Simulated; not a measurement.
Ag2TeS3, a database entry at a rescaled volume

```yaml
crystal:
  lattice:
    - [3.44275, 5.87089, 0.00000]
    - [3.44275, -5.87089, 0.00000]
    - [3.23100, 0.00000, -7.10950]
  atoms:
    - { symbol: Ag, position: [0.48440, 0.93460, 0.86920] }
    - { symbol: Ag, position: [0.93460, 0.48440, 0.36920] }
    - { symbol: S, position: [0.81710, 0.05690, 0.55570] }
    - { symbol: S, position: [0.05690, 0.81710, 0.05570] }
    - { symbol: Ag, position: [0.15060, 0.27600, 0.90600] }
    - { symbol: Ag, position: [0.27600, 0.15060, 0.40600] }
    - { symbol: Te, position: [0.60130, 0.79870, 0.40000] }
    - { symbol: Te, position: [0.79870, 0.60130, 0.90000] }
    - { symbol: S, position: [0.74490, 0.22050, 0.03090] }
    - { symbol: S, position: [0.22050, 0.74490, 0.53090] }
    - { symbol: S, position: [0.50360, 0.41380, 0.59720] }
    - { symbol: S, position: [0.41380, 0.50360, 0.09720] }
```

Method: r2SCAN, no spin polarisation; PAW, plane waves to 500 eV, 5×5×4 Γ-centred mesh, fermi-dirac occupations (width 0.1 eV), atoms fixed.

Describe some of the short contacts.

Te–S at 2.39 Å: least valence density 0.69 e/Å³ and ELF 0.68 there, a shared, covalent-like contact. Ag–S at 2.53 Å: least valence density 0.41 e/Å³ and ELF 0.27 there. Both are smooth PAW fields, read partly inside the augmentation spheres.

Is the cell too large or too small?

The pressure is -1.9 GPa (compression positive), so with the atoms held at these fractions the cell would first shrink.

Is it stable against the elements?

-0.08 eV an atom against the elements' usual phases (free molecules for gases, crystals otherwise, with no correction for O₂ or N₂), so it is bound against them; other compounds may still compete. Relaxing would lower it.

Metal or insulator? Give the gap.

The gap is 1.37 eV, direct at the points sampled. A semilocal functional usually gives too small a gap.

Origin: a database entry at a rescaled volume. Caveats: no spin-orbit coupling, which can shift this gap by tenths of an eV.

The run behind this (12 atoms in its input) took 8.2 min of wall time on one thread (processor not recorded). The program was a development build.
